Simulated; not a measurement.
**Does Ba2ZrS4 in I4/mmm form from BaS and ZrS2?**

Plane-wave DFT with scalar-relativistic PAW potentials, cutoff 420 eV, Γ-centred meshes chosen by cell and gap, Gaussian smearing with energies taken to zero width. Every cell was relaxed (cell and atoms) in a run of its own, within the symmetry of its start. Functional: LDA.

The ternary relaxed to I4/mmm, 7 atoms in the computed cell, a = 4.883 Å, c = 15.438 Å; sites (symmetry × multiplicity) Ba 4mm × 4, Zr 4/mmm × 2, S 4mm × 4 + mmm. × 4.

Total energies hold large constants for each element; a whole number of eV per atom of each element is taken off below, which cancels in a balanced reaction.

| compound | lowest structure computed | structures tried | V (Å³/atom) | gap on mesh (eV) | E (eV per formula unit, common shift removed) |
| --- | --- | --- | --- | --- | --- |
| Ba2ZrS4 | I4/mmm | 1 | 26.30 | 0.39 | -15.7256 |
| BaS | Fm-3m | 1 | 30.84 | 1.91 | -4.4589 |
| ZrS2 | P-3m1 | 1 | 21.10 | 0.47 | -6.2762 |

**Question.** Balance the reaction and work out its energy at 0 K.

**Answer.** The balance is 2 BaS + ZrS2 → Ba2ZrS4. ΔE = -0.532 eV per formula unit, -76 meV/atom, and the volume changes by -1.4 %. The ternary lies below these binaries, so it can form from them; whether it is stable also hangs on other ternaries and on other oxidation states, which this balance leaves out. Against the elements it is bound by 2.02 eV/atom, 27 times the size of this reaction energy: most of the binding is already in the binaries, and stability is decided by the small rest. A lower form of a binary that wasn't tried would raise the value, and a lower form of the ternary would lower it.

Spin-orbit coupling is left out, which matters for the bands of heavy elements. Each cell of ZrS2 holds layers, and where no dispersion correction was added their binding is poorly described.

Time and hardware: 6 timed runs behind this took 1.2 s to 2.2 min of wall time each (median 9.3 s), on 1 to 8 threads of various Arm Neoverse and Intel Xeon processors (where recorded). Launch command of the longest: `dft run input.yaml --threads 2 --pin off --max-ram 5120MiB --backend cpu --events-out ev --progress --plain --runs-dir out`. Some hosts were shared, and the program was a development build.
